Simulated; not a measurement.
# YbSi2Ru2 (I4/mmm): reference runs

Aim: a first look at YbSi2Ru2 with PBE, on the cell as given and on a disturbed one.

Everything below comes from runs of the program. Logs are shortened: lines on timing, memory, paths and dates and some standing lists are left out, and cuts for length are marked.

## (1) Starting point

The structure is tetragonal, space group I4/mmm (No. 139). The conventional cell has a = 4.136 Å, b = 4.136 Å, c = 9.470 Å, α = 90.00°, β = 90.00°, γ = 90.00°. Yb (site symmetry 4/mmm) is surrounded by 8 Ru at 3.14 Å and 10 Si at 3.16 to 3.55 Å. Ru (site symmetry -4m2) has 4 Si at 2.38 Å as nearest neighbours. Si (site symmetry 4mm) has 1 Si at 2.37 Å and 4 Ru at 2.38 Å as nearest neighbours.

## (2) Single point, PBE, collinear spin, ferromagnetic start

Contents of input.yaml:

```yaml
crystal:
  lattice:
    - [-2.06805, 2.06805, 4.73475]
    - [2.06805, -2.06805, 4.73475]
    - [2.06805, 2.06805, -4.73475]
  atoms:
    - { symbol: Yb, position: [0.0, 0.0, 0.0], spin: 1.0 }
    - { symbol: Ru, position: [0.25, 0.75, 0.5], spin: 1.0 }
    - { symbol: Ru, position: [0.75, 0.25, 0.5], spin: 1.0 }
    - { symbol: Si, position: [0.625, 0.625, 0.0] }
    - { symbol: Si, position: [0.375, 0.375, 0.0] }
hamiltonian:
  xc: pbe
  pseudopotentials: { kind: paw }
magnetization:
  spin_polarized: true
kpoints:
  mp_grid: { grid: [9, 9, 9] }
scf:
  occupations: { method: fermi_dirac, width: 0.05 }
output:
  forces: true
  stress: true
  eigenvalues: true
```

Potentials or basis: built-in PAW.

The run is started by

```console
dft run input.yaml --threads 2 --pin off --max-ram 5120MiB --backend cpu --events-out ev --progress --plain --runs-dir out
```

The program printed:

```text
Warning: where an SCF of this run starts from atoms to list the orders of its open shells, Yb (site 0, from 0) starts with 0.44 μB on its 4f shell and 0.44 μB on its 5d shell, in the place of the 1.00 μB that the deck gives it: its open shells can hold no more by Hund's first rule. To start from spheres of the given moment, type scf.initial_density.shell_occupations: []
Warning: RAYON_NUM_THREADS=2 ignored (pool sized by the plan → 2); use --threads N
Engine: dft, aarch64-unknown-linux-gnu
Pseudopotentials: kind: paw
Pseudopotential: Yb, paw, valence charge 24, recommended cutoff 420 eV (normal), Yb.paw
Pseudopotential: Ru, paw, valence charge 16, recommended cutoff 420 eV (normal), Ru.paw
Pseudopotential: Si, paw, valence charge 4, recommended cutoff 420 eV (normal), Si.paw
Functional definition: PBE
  parameter kappa = 0.804
  parameter beta = 0.06672455060314922
  exchange = pbe_x(kappa = kappa, mu = beta*pi^2/3)
  correlation = pbe_c(beta = beta)
Crystal: 5 atoms, lattice volume = 80.999 Å³
Basis set: ecut = 420 eV, 1587 PW (Γ), exchange–correlation on 80×80×80 points (8 copies of the dense FFT grid, shifted against one another)
Bands: 41, of which v1, the nominal top of the filled ones, is band 32 counted from 1 (31 counted from 0)
Symmetry: 16 space group operations
Space group: I4/mmm (ITA 139), of the structure as read, at distance tolerance 4.3e-5 Å
Magnetic group: BNS 139.531 (UNI 1191), of the structure as read, at distance tolerance 4.3e-5 Å
k-points: 75 of 729
Non-local potential: Yb, projectors of the file, l = 0: 3, l = 1: 2, l = 2: 2, l = 3: 3
Non-local potential: Ru, projectors of the file, l = 0: 3, l = 1: 2, l = 2: 2, l = 3: 1
Non-local potential: Si, projectors of the file, l = 0: 2, l = 1: 2, l = 2: 2
PAW form: soft (Blöchl's): semilocal exchange-correlation on the pseudo side does not see the compensation charge
PAW one-centre angular grid: Yb, 590 points (default); XC on 64 Gauss nodes
PAW one-centre angular grid: Ru, 590 points (default); XC on 64 Gauss nodes
PAW one-centre angular grid: Si, 110 points (default); XC on 64 Gauss nodes
Initial density: superposition of atomic densities (chi_scale 0.1, normalization cell)
Starting moments: Σ|m| = 3 μB on 3 of 5 sites
Initial wavefunctions: pseudopotential atomic-orbital guess
Functional: x = pbe(κ = 0.804, μ = 0.2195149727645171), c = pbe(β = 0.06672455060314922)
SCF iter   1: F=—  HF=-26830.761630 eV  |F-HF|=—  |Δ(HF+E_count)|=         —  Δρ=6.77e-2 (↑6.77e-2 ↓2.93e-2)  dr2=6.81e0  dr2_m=6.43e-1  M=0.533 μB ∫|m|=0.604 μB  β_m=0.30  ethr=3.10e-3  ⟨swp⟩=7.2  Hψ=26878  notcnv=0  defer=4
Mixer restart at iter 1: flushing history
preconditioner: auto → Kerker (q_TF=auto, 2.623 Å⁻¹)  [metal: Δε(μ)=0.004 eV  Ē_g=9.034 eV  σ=0.050 eV  W_gap=0.02  n_scr=30 (ndim 8)  ℏωp=28.0 eV  f_vac=0.000  D(μ)=5.96/eV (n_scr^D=76)]
spin=Collinear: Kerker preconditioning applied to the charge; magnetization (m = ρ↑ − ρ↓) channel mixes plain (no charge-response kernel on spin).
SCF iter   2: F=—  HF=-26828.585544 eV  |F-HF|=—  |Δ(HF+E_count)|=    2.18e0  Δρ=4.14e-2 (↑4.14e-2 ↓2.01e-2)  dr2=2.19e0  dr2_m=3.30e-1  M=0.472 μB ∫|m|=0.530 μB  β_m=0.48  ethr=3.10e-3  ⟨swp⟩=3.2  Hψ=11580  notcnv=0  defer=382
SCF iter   3: F=—  HF=-26827.855527 eV  |F-HF|=—  |Δ(HF+E_count)|=   7.30e-1  Δρ=1.67e-2 (↑1.29e-2 ↓1.67e-2)  dr2=9.38e-1  dr2_m=4.22e-2  M=0.365 μB ∫|m|=0.400 μB  β_m=0.45  ethr=3.10e-3  ⟨swp⟩=3.0  Hψ=10877  notcnv=0  defer=383
SCF iter   4: F=—  HF=-26827.831645 eV  |F-HF|=—  |Δ(HF+E_count)|=   2.39e-2  Δρ=1.05e-2 (↑7.00e-3 ↓1.05e-2)  dr2=4.34e-1  dr2_m=2.12e-2  M=0.329 μB ∫|m|=0.360 μB  β_m=0.72  ethr=1.47e-3  ⟨swp⟩=3.0  Hψ=12225  notcnv=0  defer=378
SCF iter   5: F=—  HF=-26827.772805 eV  |F-HF|=—  |Δ(HF+E_count)|=   5.88e-2  Δρ=2.64e-3 (↑2.64e-3 ↓2.59e-3)  dr2=3.59e-2  dr2_m=1.87e-4  M=0.258 μB ∫|m|=0.295 μB  β_m=0.86  ethr=6.79e-4  ⟨swp⟩=3.2  Hψ=11588  notcnv=0  defer=333
SCF iter   6: F=—  HF=-26827.787210 eV  |F-HF|=—  |Δ(HF+E_count)|=   1.44e-2  Δρ=4.46e-3 (↑1.32e-3 ↓4.46e-3)  dr2=1.31e-2  dr2_m=5.20e-3  M=0.204 μB ∫|m|=0.243 μB  β_m=0.93  ethr=5.61e-5  ⟨swp⟩=2.0  Hψ=11045  notcnv=0  defer=333
SCF iter   7: F=—  HF=-26827.796158 eV  |F-HF|=—  |Δ(HF+E_count)|=   8.95e-3  Δρ=3.45e-3 (↑8.30e-4 ↓3.45e-3)  dr2=9.25e-3  dr2_m=2.80e-3  M=0.169 μB ∫|m|=0.205 μB  β_m=0.97  ethr=2.05e-5  ⟨swp⟩=2.2  Hψ=9889  notcnv=0  defer=333
SCF iter   8: F=—  HF=-26827.801464 eV  |F-HF|=—  |Δ(HF+E_count)|=   5.31e-3  Δρ=1.35e-3 (↑8.24e-4 ↓1.35e-3)  dr2=4.81e-4  dr2_m=8.48e-4  M=0.111 μB ∫|m|=0.136 μB  β_m=0.98  ethr=1.45e-5  ⟨swp⟩=2.4  Hψ=12968  notcnv=0  defer=324
SCF iter   9: F=—  HF=-26827.800940 eV  |F-HF|=—  |Δ(HF+E_count)|=   5.24e-4  Δρ=5.97e-4 (↑5.97e-4 ↓2.97e-4)  dr2=6.95e-4  dr2_m=3.18e-5  M=0.078 μB ∫|m|=0.095 μB  β_m=0.99  ethr=7.52e-7  ⟨swp⟩=3.0  Hψ=14434  notcnv=0  defer=324
SCF iter  10: F=—  HF=-26827.801242 eV  |F-HF|=—  |Δ(HF+E_count)|=   3.02e-4  Δρ=2.14e-4 (↑2.14e-4 ↓1.29e-4)  dr2=9.97e-5  dr2_m=1.93e-6  M=0.082 μB ∫|m|=0.098 μB  β_m=1.00  ethr=7.52e-7  ⟨swp⟩=2.0  Hψ=10663  notcnv=0  defer=324
SCF iter  11: F=—  HF=-26827.801284 eV  |F-HF|=—  |Δ(HF+E_count)|=   4.20e-5  Δρ=6.19e-5 (↑1.64e-5 ↓6.19e-5)  dr2=5.06e-6  dr2_m=5.54e-7  M=0.084 μB ∫|m|=0.100 μB  β_m=1.00  ethr=1.56e-7  ⟨swp⟩=2.2  Hψ=10822  notcnv=0  defer=324
SCF iter  12: F=—  HF=-26827.801285 eV  |F-HF|=—  |Δ(HF+E_count)|=   9.79e-7  Δρ=4.26e-5 (↑3.99e-5 ↓4.26e-5)  dr2=6.63e-8  dr2_m=1.25e-6  M=0.087 μB ∫|m|=0.103 μB  β_m=1.00  ethr=7.90e-9  ⟨swp⟩=2.5  Hψ=11649  notcnv=0  defer=324
SCF iter  13: F=—  HF=-26827.801285 eV  |F-HF|=—  |Δ(HF+E_count)|=   2.14e-7  Δρ=3.37e-6 (↑3.37e-6 ↓2.15e-6)  dr2=2.22e-8  dr2_m=1.37e-9  M=0.088 μB ∫|m|=0.104 μB  β_m=0.89  ethr=1.04e-10  ⟨swp⟩=2.7  Hψ=13042  notcnv=0  defer=324
SCF iter  14: F=—  HF=-26827.801285 eV  |F-HF|=—  |Δ(HF+E_count)|=   1.17e-7  Δρ=5.87e-6 (↑4.69e-7 ↓5.87e-6)  dr2=3.16e-8  dr2_m=6.48e-9  M=0.087 μB ∫|m|=0.104 μB  β_m=0.83  ethr=3.48e-11  ⟨swp⟩=2.0  Hψ=10773  notcnv=0  defer=324
SCF iter  15: F=—  HF=-26827.801285 eV  |F-HF|=—  |Δ(HF+E_count)|=   5.66e-8  Δρ=3.71e-6 (↑2.51e-6 ↓3.71e-6)  dr2=2.05e-9  dr2_m=7.08e-9  M=0.087 μB ∫|m|=0.104 μB  β_m=0.91  ethr=3.48e-11  ⟨swp⟩=2.9  Hψ=11472  notcnv=0  defer=324
SCF iter  16: F=—  HF=-26827.801285 eV  |F-HF|=—  |Δ(HF+E_count)|=   5.70e-9  Δρ=8.26e-7 (↑8.26e-7 ↓3.66e-7)  dr2=4.28e-10  dr2_m=2.10e-10  M=0.087 μB ∫|m|=0.103 μB  β_m=0.96  ethr=3.21e-12  ⟨swp⟩=2.6  Hψ=12761  notcnv=0  defer=324
iter 17 did not close the SCF: its close was put off for a magnetic moment that had not settled (scf_convergence_deferred on its scf_iter line)
SCF iter  17: F=-26827.801285 eV  HF=-26827.801285 eV  |F-HF|=3.42e-9  |Δ(HF+E_count)|=  7.49e-10  Δρ=1.30e-6 (↑4.88e-7 ↓1.30e-6)  dr2=2.68e-9  dr2_m=1.27e-10  M=0.087 μB ∫|m|=0.103 μB  β_m=0.98  ethr=1.00e-12  ⟨swp⟩=9.7  Hψ=29326  notcnv=0
SCF iter  18: F=-26827.801285 eV  HF=-26827.801285 eV  |F-HF|=1.19e-9  |Δ(HF+E_count)|=  4.37e-11  Δρ=8.06e-7 (↑2.83e-7 ↓8.06e-7)  dr2=9.52e-10  dr2_m=5.24e-11  M=0.087 μB ∫|m|=0.103 μB  ethr=1.00e-12  ⟨swp⟩=1.1  Hψ=12981  notcnv=0
SCF 1 converged in 18 iterations: F = -26827.801285 eV  dr2 = 9.52e-10
SCF converged after 18 iterations
Magnetization: 0.0870 μB (32.0435 up, 31.9565 down)
Absolute magnetization: 0.1032 μB (∫|ρ↑−ρ↓|, with the PAW one-centre terms)
Spin contamination: 0.0023 ħ² per cell (⟨S²⟩ above its minimum at these occupations)
Per-site moments (μB) at R_I (Å): [(0.08883314028898844, 1.2966742594827645), (0.002106937525084366, 0.9829232687395856), (0.0021069375250843724, 0.9829232687395856), (-0.0002106042035833819, 0.9765421874999999), (-0.00021060420358339052, 0.9765421874999999)]
Free energy (F): -26827.801285 eV
Harris-Foulkes:  -26827.801285 eV  (|F-HF|=1.19e-9)
Internal energy: -26827.747780 eV  (E = F + TS)
E sigma→0 (E₀):  -26827.774532 eV
Entropy (-TS):   -0.053505 eV (-10.701 meV/atom)
Fermi energy:    15.851636 eV
--- Per-component energies (eV) ---
  E_band       = -114.008605
  E_kinetic    = 1482.800729
  E_local      = -9435.750716  (includes V_loc(G=0)·N_el)
  E_nonlocal   = 1275.620786
  E_hartree    = 3835.110304
  E_xc         = -662.963479
  E_vxc        = -786.126589  (∫ρ·V_xc dr)
  E_paw        = -15294.456362  (= ΣΔE_a)
  E_vpaw       = -320.775762  (= ΣTr[D̂ρ^β])
  E_aug_tail   = -0.000332  (compensation charges beyond the density's cutoff)
  E_ewald      = -8028.108710
  E_smearing   = -0.053505  (= −TS)
  E_closure    = -0.000000  (closes the sum)
  Σ components = -26827.801285   (vs F -26827.801285, Δ=0.00e0)
--- Forces (eV/Å), atoms counted from 1 ---
  atom   1  Yb     0.00000000     0.00000000     0.00000000
  atom   2  Ru     0.00000000     0.00000000     0.00000000
  atom   3  Ru     0.00000000     0.00000000     0.00000000
  atom   4  Si     0.00000000    -0.00000000     0.92209869
  atom   5  Si     0.00000000    -0.00000000    -0.92209869
  max |Σ_I F_I| component: 1.04e-17 eV/Å
--- Stress (GPa, compression-positive) ---
        2.889607       0.000000       0.000000
        0.000000       2.889607       0.000000
        0.000000       0.000000       5.955904
  P = ⅓ Tr σ = 3.9117 GPa (39.117 kbar)
--- Band table (eV; the first three rows and the last of 150) ---
  k-point 0 ↑: bands = ["-56.1587", "-56.1169", "-35.3153", "-26.3464", "-26.3464", "-26.1504", "-26.1176", "-26.1176", "-26.0947", "-7.6042", "-7.6042", "-7.5577", "5.3710", "8.7099", "10.2764", "11.9145", "11.9145", "12.1793", "14.0659", "14.3724", "14.3724", "14.8327", "15.2124", "15.4334", "15.4334", "15.4921", "15.5387", "15.5507", "15.5507", "15.8124", "15.8946", "15.9669", "15.9669", "16.5426", "17.4547", "19.0970", "19.0970", "20.2375", "20.4872", "21.3176", "22.6084"]
  k-point 1 ↑: bands = ["-56.1563", "-56.1193", "-35.3151", "-26.3504", "-26.3173", "-26.1487", "-26.1469", "-26.1149", "-26.0978", "-7.6131", "-7.6105", "-7.5569", "5.5791", "8.8017", "10.4786", "11.5530", "12.0488", "12.4043", "13.5011", "13.9706", "14.8320", "14.9302", "15.0540", "15.3652", "15.4190", "15.5093", "15.5125", "15.5441", "15.5801", "15.5924", "15.7214", "15.8035", "15.8815", "16.3965", "17.7539", "18.1660", "19.6529", "20.4702", "21.2171", "22.2616", "22.5267"]
  k-point 2 ↑: bands = ["-56.1500", "-56.1254", "-35.3145", "-26.3604", "-26.2431", "-26.2269", "-26.1381", "-26.1084", "-26.1053", "-7.6339", "-7.6266", "-7.5549", "6.1027", "9.0238", "10.6249", "11.4249", "12.3983", "12.7954", "12.8522", "13.0580", "14.6639", "14.7369", "14.9818", "15.1335", "15.2915", "15.4949", "15.5001", "15.5305", "15.5737", "15.5794", "15.6415", "15.6603", "15.8064", "16.1348", "17.6522", "18.0270", "20.6005", "20.8909", "21.8311", "21.9212", "22.2739"]
  k-point 74 ↓: bands = ["-56.1557", "-56.1164", "-35.2785", "-26.3385", "-26.3379", "-26.1457", "-26.1234", "-26.1227", "-26.0938", "-7.5873", "-7.5777", "-7.5458", "6.4827", "7.3423", "10.5074", "12.0715", "12.0791", "12.3473", "13.1319", "13.3254", "13.4823", "14.0558", "15.4256", "15.4612", "15.5249", "15.5849", "15.6135", "15.6328", "15.6339", "15.8014", "15.8820", "16.2744", "17.5141", "17.7092", "19.1537", "19.6344", "20.0343", "21.0123", "21.2465", "21.3437", "21.6930"]
```

It took 33 s on 2 threads of Arm Neoverse V2, shared host; peak memory 0.66 GiB.

Results:

```yaml
Free_energy: -26827.8013 eV
Pressure: 3.9 GPa
Largest_force: 0.922 eV/Å
Band_gap_on_the_k_mesh: none (metal or under the smearing width)
Net_moment: 0.09 μB per cell
Absolute_moment: 0.10 μB per cell
Site_moments: Yb +0.09; Ru +0.00; Si -0.00 μB
```

Forces in eV/Å, atoms in the order of the input:
```
Yb   0.000  0.000  0.000
Ru   0.000  0.000  0.000
Ru   0.000  0.000  0.000
Si   0.000  0.000  0.922
Si   0.000  0.000 -0.922
```

Caveat: spin-orbit coupling is left out, which moves the levels of the heavy elements; the cell's inner coordinates are idealised or old, which leaves forces on the atoms; without U or exact exchange the f levels are misplaced, which can close gaps and shift moments and volumes; the starting moments weren't kept. The state reached can hang on the start; a lower one may exist.

## (3) Single point, PBE, collinear spin, ferromagnetic start (atoms moved at random, drawn with an rms of 0.05 Å)

Contents of input.yaml:

```yaml
crystal:
  lattice:
    - [-2.06805, 2.06805, 4.73475]
    - [2.06805, -2.06805, 4.73475]
    - [2.06805, 2.06805, -4.73475]
  atoms:
    - { symbol: Yb, position: [-0.002989, 0.003219, 0.005659], spin: 1.0 }
    - { symbol: Ru, position: [0.255702, 0.750915, 0.504935], spin: 1.0 }
    - { symbol: Ru, position: [0.751058, 0.24309, 0.486048], spin: 1.0 }
    - { symbol: Si, position: [0.632302, 0.635146, 0.014661] }
    - { symbol: Si, position: [0.3842, 0.377886, 0.003272] }
hamiltonian:
  xc: pbe
  pseudopotentials: { kind: paw }
magnetization:
  spin_polarized: true
kpoints:
  mp_grid: { grid: [9, 9, 9] }
scf:
  occupations: { method: fermi_dirac, width: 0.05 }
output:
  forces: true
  stress: true
  eigenvalues: true
```

Potentials or basis: built-in PAW.

The run is started by

```console
dft run input.yaml --threads 2 --pin off --max-ram 5120MiB --backend cpu --events-out ev --progress --plain --runs-dir out
```

The program printed:

```text
Warning: where an SCF of this run starts from atoms to list the orders of its open shells, Yb (site 0, from 0) starts with 0.44 μB on its 4f shell and 0.44 μB on its 5d shell, in the place of the 1.00 μB that the deck gives it: its open shells can hold no more by Hund's first rule. To start from spheres of the given moment, type scf.initial_density.shell_occupations: []
Warning: RAYON_NUM_THREADS=2 ignored (pool sized by the plan → 2); use --threads N
[... 1 set-up line as earlier in the session ...]
[... 91 lines left out ...]
  k-point 1 ↑: bands = ["-56.1615", "-56.1240", "-35.3076", "-26.3537", "-26.3230", "-26.1549", "-26.1451", "-26.1273", "-26.0934", "-7.6090", "-7.6057", "-7.5506", "5.5507", "8.8356", "10.4708", "11.5440", "12.0412", "12.4238", "13.5189", "13.9849", "14.8273", "14.9376", "15.0111", "15.3630", "15.4307", "15.5155", "15.5191", "15.5507", "15.5745", "15.5983", "15.7147", "15.8092", "15.9196", "16.3858", "17.7380", "18.1172", "19.5634", "20.4462", "21.1979", "22.2083", "22.5349"]
  k-point 2 ↑: bands = ["-56.1553", "-56.1301", "-35.3070", "-26.3636", "-26.2643", "-26.2117", "-26.1424", "-26.1256", "-26.0959", "-7.6297", "-7.6220", "-7.5486", "6.0667", "9.0521", "10.6205", "11.4106", "12.3835", "12.7773", "12.9162", "13.0872", "14.6571", "14.6916", "14.9882", "15.1342", "15.2909", "15.4974", "15.5083", "15.5371", "15.5585", "15.6123", "15.6372", "15.6746", "15.8371", "16.1158", "17.5977", "18.0406", "20.5644", "20.8306", "21.8211", "21.9205", "22.2939"]
  k-point 364 ↓: bands = ["-56.1498", "-56.1331", "-35.2784", "-26.3625", "-26.2748", "-26.2045", "-26.1338", "-26.1169", "-26.1062", "-7.6336", "-7.6030", "-7.5282", "6.4663", "8.9029", "10.7740", "11.7641", "12.0842", "12.7652", "12.8991", "13.1013", "14.1372", "14.3953", "14.6525", "14.7814", "15.2279", "15.4908", "15.5458", "15.5712", "15.5788", "15.6079", "15.6250", "15.7010", "15.9768", "16.6799", "17.9594", "18.3730", "20.4581", "20.7252", "21.6050", "22.0607", "22.4815"]
```

It took 5.1 min on 2 threads of Arm Neoverse V2, shared host; peak memory 1.7 GiB.

What came out:

```
Free energy            : -26827.7144 eV
Pressure               : 3.9 GPa
Largest force          : 1.327 eV/Å
Band gap on the k mesh : none (metal or under the smearing width)
Net moment             : 0.07 μB per cell
Absolute moment        : 0.08 μB per cell
Site moments           : Yb +0.07; Ru +0.00; Si -0.00 μB
```

Forces in eV/Å, atoms in the order of the input:
```
Yb  -0.101  0.091  0.250
Ru  -0.234 -0.117  0.132
Ru   1.014  0.473 -0.196
Si  -0.771 -0.103  1.075
Si   0.093 -0.343 -1.262
```

Stress tensor (GPa, compression positive):
```
 2.19  0.03  1.52
 0.03  2.96 -0.49
 1.52 -0.49  6.64
```

Caveat: spin-orbit coupling is left out, which moves the levels of the heavy elements; the cell's inner coordinates are idealised or old, which leaves forces on the atoms; without U or exact exchange the f levels are misplaced, which can close gaps and shift moments and volumes; the starting moments weren't kept. The state reached can hang on the start; a lower one may exist.
